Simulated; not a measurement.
# Ti$_{2}$O: ideal shear of a crystal plane

Method: DFT PBEsol, scalar-relativistic, plane waves, PAW. The runs took a 420 eV cutoff, a Γ-centred 9×16×4 mesh and Gaussian smearing (0.15 eV). No spin polarisation. Energies are free energies at this smearing, counted from the undisturbed cell; pressure is positive in compression.

The undisturbed cell (relaxed at this level; it needn't be the usual structure):

```
Ti O
1.0
    -1.47648   -2.55733    4.72373
     1.47648   -2.55733    0.00000
     8.85886    5.11466    4.72373
Ti O
10 5
Direct
  0.87681 0.56160 0.28587
  0.07681 0.96160 0.08587
  0.67681 0.16160 0.48587
  0.47681 0.76160 0.68587
  0.27681 0.36160 0.88587
  0.32319 0.83840 0.31413
  0.52319 0.23840 0.11413
  0.12319 0.43840 0.51413
  0.92319 0.03840 0.71413
  0.72319 0.63840 0.91413
  0.80000 0.60000 0.10000
  0.00000 0.00000 0.90000
  0.60000 0.20000 0.30000
  0.40000 0.80000 0.50000
  0.20000 0.40000 0.70000
```

The cut lies on the cell's a–b face, a (1 0 1) plane (indices in the standard cell, whose axes needn't be the Cartesian ones shown) of area 15.86 Å², between layers 1.93 Å apart. Vector c is tilted by f times 0·a + 1·b (length 2.953 Å) with the atoms' Cartesian places fixed: one unrelaxed fault a cell. The traction is dγ/du, the slope of γ against the slip u in Å. Some rows repeat others by symmetry and weren't run.

```csv
f,γ (mJ/m²),traction (GPa)
0.0000,0,0.0
0.1000,211,14.0
0.2000,794,24.5
0.3000,1589,28.0
0.4000,2357,21.9
0.5000,2718,0.0
0.6000,2357,-21.9
0.7000,1589,-28.0
0.8000,794,-24.5
0.9000,211,-14.0
```

Q: Read off the first barrier and the stress needed to climb it, and compare with Frenkel's sinusoid.

A: The first sampled maximum lies at f = 0.500, a slip of 1.48 Å, with γ ≈ 2718 mJ/m², which stands in for the unstable fault energy γ_us, and the steepest sampled slope before it is 28.0 GPa. A sinusoid γ = γ_us sin²(πu/λ) with its maximum there has λ = 2.95 Å and a largest slope πγ_us/λ = 28.9 GPa (1 mJ/m² per Å = 0.01 GPa). The stand-in is too high: the stress and forces give a traction of 4.8 GPa across the line at this point, so it is no saddle, and slip that bends off the line crosses lower.

Q: Is there a metastable fault on this line?

A: Apart from points where γ returns to about zero, no local minimum shows among the samples, so at this sampling the line offers no fault for a dislocation to split on; a fault can still lie off the line.

The cut is rigid; relaxing the faces lowers these energies and usually the stresses.

No gap shows at this level, though a semilocal functional can close a small gap that the real compound has; without a gap these slopes depend on the k mesh and the smearing.

Cost: 6 runs of about 37 core-minutes in all, on Arm Neoverse V1 (shared hosts).